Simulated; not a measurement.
# ZrS: strain energy, fitted

ZrS, Fm-3m, a = 5.225 Å. The structure is a COD entry; whether it is the stable form wasn't checked. The program: r2SCAN, PAW, 500 eV, Γ-centred 14×14×10 mesh on 4 atoms, Gaussian smearing 0.10 eV; no spin polarisation. Series: biaxial strain in the a-b plane, c and atoms relaxed; x is the strain in per cent. The axes a, b, c are those of the computed cell (3.695, 3.695, 5.225 Å), along [1 1 0], [-1 1 0], [0 0 1] of the cell named above. y is the free energy over the unstrained cell, V0 = 17.830 Å³/atom.

| x (%) | y (meV/atom) |
| --- | --- |
| -2.0 | ? |
| -1.0 | 4.34 |
| 0.0 | 0.00 |
| 1.0 | 3.39 |
| 2.0 | 14.15 |

Question: Fit y = c2 x² + c3 x³ to the other rows, turn c2 into a modulus, and predict the missing energy.

Answer: Least squares on the rows shown. y = 3.9865 x² − 0.23207 x³. In eV per unit strain² c2 is 39.87; M is the biaxial modulus (E = M V0 ε²): 39.87 × 160.2 / (17.830) = 358 GPa. At x = -2.0 the fit asked for gives 17.80 meV/atom. The run gave 17.30 meV/atom, so the fit is 0.50 meV/atom too high, 2.9 % of the span of the series, against an rms of 0.22 meV/atom on the fitted rows. The row lies outside the fitted range. With a term in x⁴ added, a fit to the same known rows (none to spare) predicts 21.75 meV/atom, further off still.

Wall time of the runs with 4 atoms in the input, where recorded: r2SCAN single point, 26 s on one thread of Intel Xeon 6975P-C (Granite Rapids); r2SCAN cell relaxation (4 runs), 5.2 to 6.6 min each on one thread of Intel Xeon at 2.5 GHz (Skylake/Cascade Lake). This isn't a like-for-like benchmark. The hosts were shared, so the times are rough. The program was a development build.
